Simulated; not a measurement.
Set up this calculation, as the native input.

```
Task                : single point
Functional          : PBE
Potentials or basis : built-in PAW
Cutoff              : 420 eV (not typed: the program's choice for these potentials)
k mesh              : 6 × 6 × 6
Occupations         : fermi-dirac, width 0.05 eV
Spin                : no spin polarisation
```

Crystal: SrPb3.

```
Pb Sr
1.0
     4.96500    0.00000    0.00000
     0.00000    4.96500    0.00000
     0.00000    0.00000    5.02400
Pb Sr
3 1
Direct
  0.50000 0.00000 0.50000
  0.00000 0.50000 0.50000
  0.50000 0.50000 0.00000
  0.00000 0.00000 0.00000
```

These files were run (other wordings do the same):

input.yaml

```yaml
crystal:
  lattice:
    - [4.965, 0.0, 0.0]
    - [0.0, 4.965, 0.0]
    - [0.0, 0.0, 5.024]
  atoms:
    - { symbol: Pb, position: [0.5, 0.0, 0.5] }
    - { symbol: Pb, position: [0.0, 0.5, 0.5] }
    - { symbol: Pb, position: [0.5, 0.5, 0.0] }
    - { symbol: Sr, position: [0.0, 0.0, 0.0] }
hamiltonian:
  xc: pbe
  pseudopotentials: { kind: paw }
kpoints:
  mp_grid: { grid: [6, 6, 6] }
scf:
  occupations: { method: fermi_dirac, width: 0.05 }
output:
  forces: true
  stress: true
  eigenvalues: true
```

Potentials or basis: built-in PAW.

Command:

```bash
$ dft run input.yaml --threads 2 --pin off --max-ram 5120MiB --backend cpu --events-out ev --progress --plain --runs-dir out
```

Results of the run:

The pressure is 1.5 GPa and the band gap on the k mesh is none (metal or under the smearing width).

Wall time 4.6 s on 2 threads of Arm Neoverse V1, on a shared host, peak memory 0.41 GiB.
